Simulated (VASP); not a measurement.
# CdO (Monteponite) (Fm-3m) in VASP: settings compared, part 2 of 2

VASP 6.6.1.

## (3) Relaxation of cell and atoms, HF

Contents of POSCAR:

```
CdO
1.0
    0.0000000000      2.3495000000      2.3495000000
    2.3495000000      0.0000000000      2.3495000000
    2.3495000000      2.3495000000      0.0000000000
Cd O
1 1
Direct
    0.0000000000      0.0000000000      0.0000000000
    0.5000000000      0.5000000000      0.5000000000
```

Contents of INCAR.step1:

```
SYSTEM = CdO
  PREC = Accurate
  ENCUT = 600
  EDIFF = 1E-5
  ISMEAR = -1
  SIGMA = 0.05
  LREAL = .False.
  LASPH = .True.
  NELM = 100
  ALGO = Normal
  LWAVE = .True.
  LCHARG = .False.
  GGA = PE
```

Contents of INCAR.step2:

```
SYSTEM = CdO
  PREC = Accurate
  ENCUT = 600
  EDIFF = 1E-7
  ISMEAR = -1
  SIGMA = 0.05
  LREAL = .False.
  LASPH = .True.
  NELM = 100
  ALGO = Normal
  ISIF = 3
  LWAVE = .False.
  LCHARG = .False.
  GGA = PE
  LHFCALC = .True.
  AEXX = 1.0
  ALDAC = 0.0
  AGGAC = 0.0
  PRECFOCK = Fast
  IBRION = 2
  NSW = 60
  EDIFFG = -0.01
  ISTART = 1
```

Contents of KPOINTS:

```
regular mesh
0
Gamma
  5 5 5
  0 0 0
```

Potentials or basis: VASP PAW PBE potentials, release 64 (Cd, O).

The run is started by

```console
$ cat potpaw_PBE.64/Cd/POTCAR potpaw_PBE.64/O/POTCAR > POTCAR
$ cp INCAR.step1 INCAR
$ mpirun -np 1 vasp_std > vasp.out
$ cp INCAR.step2 INCAR
$ mpirun -np 1 vasp_std > vasp.out
```

Run time: 14 min. Hardware: 1 thread of Intel Xeon Platinum 8488C (Sapphire Rapids), shared host; peak memory 0.17 GiB.

The run converged. Its results:

| Property | Result |
| --- | --- |
| Free energy | -17.9254 eV |
| Relaxed volume | 13.37 Å³/atom |
| Relaxed cell | a = 3.357 Å, b = 3.357 Å, c = 3.357 Å, α = 60.00°, β = 60.00°, γ = 60.00° |
| Space group after relaxing (to 0.05 Å) | Fm-3m (No. 225) |
| Energy gained by relaxing | 5.9 meV/atom |
| Ionic steps | 3 |
| Pressure after relaxing | 0.0 GPa |
| Band gap on the k mesh | 9.15 eV, indirect (least direct gap 10.37 eV) |

The path:
```
step  energy change (eV)  largest force (eV/Å)  pressure (GPa)  volume (Å³)
   1              0.0000                0.0000            4.90        25.94
   2             -0.0033                0.0000           -3.74        27.46
   3             -0.0119                0.0000           -0.02        26.74
```

Final structure:
```yaml
crystal:
  lattice:
    - [0.00000, 2.37349, 2.37349]
    - [2.37349, 0.00000, 2.37349]
    - [2.37349, 2.37349, 0.00000]
  atoms:
    - { symbol: Cd, position: [0.00000, 0.00000, 0.00000] }
    - { symbol: O, position: [0.50000, 0.50000, 0.50000] }
```

Levels at points of the mesh, in eV from the valence-band top:
```csv
k point,band 5,band 6,band 7,band 8,band 9,band 10,band 11,band 12,band 13
"(0.00, 0.00, 0.00)",-9.34,-9.34,-1.22,-1.22,-1.22,9.15,25.23,27.63,27.63
```

Caveat: the k mesh is coarse (spacing up to 0.46 Å⁻¹), so the values aren't converged, least of all with exact exchange; the PAW data sets were made with another functional, which shifts forces and pressure a little; an odd mesh through Γ misses points on the zone boundary, where band edges often lie.

## (4) Single point, PBE

Contents of INCAR:

```
SYSTEM = CdO
PREC = Accurate
ENCUT = 520
EDIFF = 1E-6
ISMEAR = 0
SIGMA = 0.011
LREAL = .False.
LASPH = .True.
NELM = 100
ALGO = Fast
ISIF = 2
LWAVE = .False.
LCHARG = .True.
GGA = PE
LELF = .True.
LVHAR = .True.
```

Contents of KPOINTS:

```
Automatic mesh
0
Gamma
  10 10 10
  0 0 0
```

POSCAR is that of step 3.

The run is started by

```console
$ cat potpaw_PBE.64/Cd/POTCAR potpaw_PBE.64/O/POTCAR > POTCAR
$ mpirun -np 1 vasp_std > vasp.out
```

Run time: 29 s. Hardware: 1 thread of Intel Xeon Platinum 8488C (Sapphire Rapids), shared host; peak memory 0.16 GiB.

The run converged. Its results:

| Item | Value |
| --- | --- |
| Free energy | -7.6964 eV |
| Pressure | 7.6 GPa |
| Band gap on the k mesh | none (metal or under the smearing width) |

Levels at points of the mesh, in eV from the Fermi level:
```csv
k point,band 7,band 8,band 9,band 10,band 11,band 12
"(0.00, 0.00, 0.00)",-1.34,-1.34,-1.34,-0.44,14.98,17.03
"(0.50, 0.00, 0.00)",-3.82,-0.01,-0.01,4.44,7.31,11.95
"(0.50, 0.50, 0.00)",-4.34,-2.31,-2.31,3.88,8.55,11.21
```

Caveat: this crystal is a semiconductor, whose small gap the functional closes, so the metal is an error of the method.

## (5) Relaxation of cell and atoms, PBE

Contents of INCAR:

```
SYSTEM = CdO
ALGO = Fast
EDIFF = 1E-6
EDIFFG = -0.02
ENCUT = 600
GGA = PE
IBRION = 2
ISIF = 3
ISMEAR = -1
LASPH = .TRUE.
LCHARG = .FALSE.
LREAL = .FALSE.
LWAVE = .FALSE.
NELM = 100
NSW = 40
PREC = Accurate
SIGMA = 0.05
```

Contents of KPOINTS:

```
k-points
0
G
  10 10 10
  0 0 0
```

POSCAR is that of step 4.

The run is started by

```console
$ cat potpaw_PBE.64/Cd/POTCAR potpaw_PBE.64/O/POTCAR > POTCAR
$ mpirun -np 1 vasp_std > vasp.out
```

Run time: 35 s. Hardware: 1 thread of Intel Xeon Platinum 8488C (Sapphire Rapids), shared host; peak memory 0.17 GiB.

The run converged. Its results:

* Free energy: -7.7287 eV
* Relaxed volume: 13.66 Å³/atom
* Relaxed cell: a = 3.381 Å, b = 3.381 Å, c = 3.381 Å, α = 60.00°, β = 60.00°, γ = 60.00°
* Space group after relaxing (to 0.05 Å): Fm-3m (No. 225)
* Energy gained by relaxing: 15.0 meV/atom
* Ionic steps: 3
* Pressure after relaxing: 0.0 GPa
* Band gap on the k mesh: none (metal or under the smearing width)

The path:
```
step  energy change (eV)  largest force (eV/Å)  pressure (GPa)  volume (Å³)
   1              0.0000                0.0000            7.37        25.94
   2             -0.0186                0.0000           -3.84        28.24
   3             -0.0301                0.0000            0.00        27.32
```

Final structure:
```
Cd O
1.0
     0.00000    2.39041    2.39041
     2.39041    0.00000    2.39041
     2.39041    2.39041    0.00000
Cd O
1 1
Direct
  0.00000 0.00000 0.00000
  0.50000 0.50000 0.50000
```

Levels at points of the mesh, in eV from the Fermi level:
```csv
k point,band 6,band 7,band 8,band 9,band 10,band 11,band 12,band 13
"(0.00, 0.00, 0.00)",-6.52,-1.31,-1.31,-1.31,-0.70,14.74,16.50,16.50
"(0.50, 0.00, 0.00)",-6.30,-3.85,-0.17,-0.17,4.25,6.78,11.52,11.52
"(0.50, 0.50, 0.00)",-5.93,-4.14,-2.23,-2.23,3.50,8.16,10.86,12.75
```

Caveat: this crystal is a semiconductor, whose small gap the functional closes, so the metal is an error of the method. PBE usually gives volumes a little too large and moduli too small.

## (6) Relaxation of cell and atoms, LDA

Contents of INCAR:

```
PREC = Accurate
ENCUT = 600
EDIFF = 1E-7
ISMEAR = -1
SIGMA = 0.05
LREAL = F
LASPH = T
NELM = 100
ALGO = Fast
ISIF = 3
LWAVE = F
LCHARG = F
GGA = CA
IBRION = 2
NSW = 40
EDIFFG = -0.005
```

Contents of KPOINTS:

```
regular mesh
0
Gamma
  10 10 10
```

POSCAR is that of step 5.

Potentials or basis: VASP PAW LDA potentials, release 64 (Cd, O).

The run is started by

```console
$ cat potpaw_LDA.64/Cd/POTCAR potpaw_LDA.64/O/POTCAR > POTCAR
$ mpirun -np 1 vasp_std > vasp.out
```

It took 77 s on 1 thread of Intel Xeon Platinum 8488C (Sapphire Rapids), shared host; peak memory 0.16 GiB.

It converged, with:

```yaml
Free_energy: -9.3446 eV
Relaxed_volume: 12.59 Å³/atom
Relaxed_cell: a = 3.290 Å, b = 3.290 Å, c = 3.290 Å, α = 60.00°, β = 60.00°, γ = 60.00°
Space_group_after_relaxing_to_0.05_Å: Fm-3m (No. 225)
Energy_gained_by_relaxing: 5.6 meV/atom
Ionic_steps: 3
Pressure_after_relaxing: 0.0 GPa
Band_gap_on_the_k_mesh: none (metal or under the smearing width)
```

Step by step:
```csv
step,energy change (eV),largest force (eV/Å),pressure (GPa),volume (Å³)
1,0.0000,0.0000,-4.56,25.94
2,-0.0039,0.0000,4.10,24.58
3,-0.0113,0.0000,-0.02,25.17
```

Final structure:
```xyz
2
Lattice="0.0000 2.3261 2.3261 2.3261 0.0000 2.3261 2.3261 2.3261 0.0000" Properties=species:S:1:pos:R:3 pbc="T T T"
Cd    0.0000    0.0000    0.0000
O     2.3261    2.3261    2.3261
```

Levels at points of the mesh, in eV from the Fermi level:
```tsv
k point	band 6	band 7	band 8	band 9	band 10	band 11	band 12	band 13
(0.00, 0.00, 0.00)	-6.58	-1.66	-1.66	-1.66	-0.61	14.68	16.92	16.92
(0.50, 0.00, 0.00)	-6.29	-4.09	-0.16	-0.16	4.13	7.21	11.68	11.68
(0.50, 0.50, 0.00)	-5.75	-4.82	-2.69	-2.69	3.62	8.35	11.05	13.21
```

Caveat: this crystal is a semiconductor, whose small gap the functional closes, so the metal is an error of the method.

## (7) For comparison

An earlier run on the cell as given: functional PBE; potentials or basis VASP PAW PBE potentials, release 64 (Cd, O); cutoff 520 eV; k mesh 10 × 10 × 10; occupations fermi-dirac, width 0.05 eV; no spin polarisation.

* Pressure: 7.6 GPa
* Band gap on the k mesh: none (metal or under the smearing width)

## (8) Summary

| task | level | potentials or basis | cell | k mesh | cutoff (eV) | smearing | grid for exact exchange (PRECFOCK) | exchange at q = 0 | mesh quality | gap on the mesh (eV) | pressure (GPa) | relaxed volume (Å³/atom) |
| --- | --- | --- | --- | --- | --- | --- | --- | --- | --- | --- | --- | --- |
| single point | PBE | VASP PAW PBE potentials, release 64 (Cd, O) | as given | 10 × 10 × 10 | 520 | gaussian 0.027 eV | - | - | not flagged | none | 7.6 | - |
| relaxation of cell and atoms | HF | VASP PAW PBE potentials, release 64 (Cd, O) | relaxed | 5 × 5 × 5 | 600 | fermi-dirac 0.05 eV | Fast | default | coarse | 9.15 | 0.0 | 13.37 |
| single point | PBE | VASP PAW PBE potentials, release 64 (Cd, O) | as given | 10 × 10 × 10 | 520 | gaussian 0.011 eV | - | - | not flagged | none | 7.6 | - |
| relaxation of cell and atoms | PBE | VASP PAW PBE potentials, release 64 (Cd, O) | relaxed | 10 × 10 × 10 | 600 | fermi-dirac 0.05 eV | - | - | not flagged | none | 0.0 | 13.66 |
| relaxation of cell and atoms | LDA | VASP PAW LDA potentials, release 64 (Cd, O) | relaxed | 10 × 10 × 10 | 600 | fermi-dirac 0.05 eV | - | - | not flagged | none | 0.0 | 12.59 |
| single point | PBE | VASP PAW PBE potentials, release 64 (Cd, O) | as given | 10 × 10 × 10 | 520 | fermi-dirac 0.05 eV | - | - | not flagged | none | 7.6 | - |

Alike in all rows: no spin polarisation.

Caveats: some runs use coarse meshes; this crystal is a semiconductor, whose small gap the functional closes, so the metal is an error of the method (some runs); the PAW data sets were made with another functional, which shifts forces and pressure a little (some runs); an odd mesh through Γ misses points on the zone boundary, where band edges often lie (some runs).

Absolute energies hang on the potentials; compare differences alone.
